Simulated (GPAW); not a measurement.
Runs of GPAW 26.7.0 on MoS2. The structure is trigonal, space group P-3m1 (No. 164). Conventional cell: a = 3.227 Å, b = 3.227 Å, c = 6.312 Å, α = 90.00°, β = 90.00°, γ = 120.00°. Around Mo (site symmetry -3m) lie 6 S at 2.42 Å. S (site symmetry 3m) is surrounded by 3 Mo at 2.42 Å. Measurements of this composition are mostly on another form, of space group No. 194.

| task | level | potentials or basis | spin | cell | k mesh | smearing | band path | band points | optimizer | fmax | max steps | gap on the mesh (eV) | pressure (GPa) | largest force (eV/Å) |
| --- | --- | --- | --- | --- | --- | --- | --- | --- | --- | --- | --- | --- | --- | --- |
| single point | PBE | GPAW PAW data sets (gpaw-data 1.2.1), pw | off | as given | 9 × 9 × 4 | gaussian 0.011 eV | - | - | - | - | - | none | 1.0 | 0.30 |
| band structure | PBE | GPAW PAW data sets (gpaw-data 1.2.1), pw | off | as given | 9 × 9 × 4 | fermi-dirac 0.05 eV | GMKGALHA,LM,KH | 60 | - | - | - | - | 1.0 | (a) |
| relaxation of cell and atoms | PBE | GPAW PAW data sets (gpaw-data 1.2.1), pw | off | relaxed | 9 × 9 × 4 | fermi-dirac 0.05 eV | - | - | LBFGS | 0.02 eV/Å | 60 | none | 0.1 | 0.01 |
| band structure | LDA | the program's PAW data sets (release 1.2.1) made for this functional, pw | off | as given | 9 × 9 × 4 | fermi-dirac 0.05 eV | GMKGALHA,LM,KH | 80 | - | - | - | - | -6.4 | 0.19 |
| band structure | PBE | GPAW PAW data sets (gpaw-data 1.2.1), pw | SOC, no magnetisation | as given | 7 × 7 × 3 | fermi-dirac 0.05 eV | GMKGALHA,LM,KH | 80 | - | - | - | - | (b) | 0.27 |

Alike in all rows: cutoff (eV) 600.

Task: Fill in the values left out.

Result: (a) 0.29; (b) 1.3.

Caveats: this functional lacks dispersion, which binds the layers, so the pressure and a relaxed spacing across them are unreliable (some runs); the real-space grid changes only in steps as the cell moves (some runs); spin-orbit coupling was added after a scalar SCF, so levels and gaps hold it while energy, forces, pressure and moments don't (some runs); this program's spin-orbit splittings come out too wide for heavy elements (some runs).

A k mesh can miss the band edges, and rows without SOC leave out spin-orbit coupling on Mo.

A gap of «none» marks a metal or a gap under the smearing width.

Wall time of the runs with 3 atoms in the input: PBE single point, 35 s; PBE band structure (2 runs), 63 to 67 s each; LDA band structure, 78 s; PBE cell relaxation, 7.7 min. They ran on one thread of Arm Neoverse V1. The times give a sense of scale, and aren't a controlled comparison. The hosts were shared with other jobs.
